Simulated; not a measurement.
**Relaxing Al₃GaN₄**

These are results of DFT PBE, scalar-relativistic, plane waves, PAW, not measurements. Cutoff 420 eV, Γ-centred k mesh, Gaussian smearing, no spin polarisation in the final step.

The start is a database structure of Al₃GaN₄, space group P-43m (No. 215).

```yaml
crystal:
  lattice:
    - [4.40144, 0.00000, 0.00000]
    - [0.00000, 4.40144, 0.00000]
    - [0.00000, 0.00000, 4.40144]
  atoms:
    - { symbol: Al, position: [0.50000, 0.50000, 0.00000] }
    - { symbol: Al, position: [0.50000, 0.00000, 0.50000] }
    - { symbol: Al, position: [0.00000, 0.50000, 0.50000] }
    - { symbol: Ga, position: [0.00000, 0.00000, 0.00000] }
    - { symbol: N, position: [0.74416, 0.74416, 0.25584] }
    - { symbol: N, position: [0.74416, 0.25584, 0.74416] }
    - { symbol: N, position: [0.25584, 0.74416, 0.74416] }
    - { symbol: N, position: [0.25584, 0.25584, 0.25584] }
```

Steps on the 4×4×4 mesh (8 atoms). 4 of 4 steps are shown, and the free energy counts from the last. Trial steps that were taken back and renewals of the plane-wave basis can be among the rows.

| step | ΔF (meV/atom) | V (Å³/atom) | P (GPa) | largest force component (eV/Å) |
| --- | --- | --- | --- | --- |
| 1 | 4.2 | 10.66 | 4.99 | 0.013 |
| 2 | 1.4 | 10.80 | 2.25 | 0.004 |
| 3 | 1.0 | 10.92 | 0.08 | 0.002 |
| 4 | 0.0 | 10.92 | 0.21 | 0.002 |

A final relaxation ran on a 6×6×6 mesh. The relaxed crystal, P-43m (No. 215):

Space group P-43m (No. 215). a = 4.439 Å, b = 4.439 Å, c = 4.439 Å, α = 90.00°, β = 90.00°, γ = 90.00°
```tsv
atom	site	symmetry	x	y	z
Al	3c	-42.m	0.5000	0.5000	0.0000
Ga	1a	-43m	0.0000	0.0000	0.0000
N	4e	.3m	0.7440	0.7440	0.2560
```

```json
{
  "Volume per atom": "10.93 Å³",
  "Density": "3.92 g/cm³",
  "Energy over the elements": "-1.118 eV/atom",
  "Gap on the 6×6×6 mesh": "3.30 eV"
}
```

Formation energies are uncorrected and refer to the elements' standard structures at the same level (N₂ as a molecule).

The final run used a 6×6×6 mesh on its 8-atom cell and 0.02 eV smearing.

Symmetry constrained the relaxation, so the result can be a saddle point.

Cost: 3 runs of about 0.52 core-minutes in all, on Arm Neoverse V2 (shared hosts).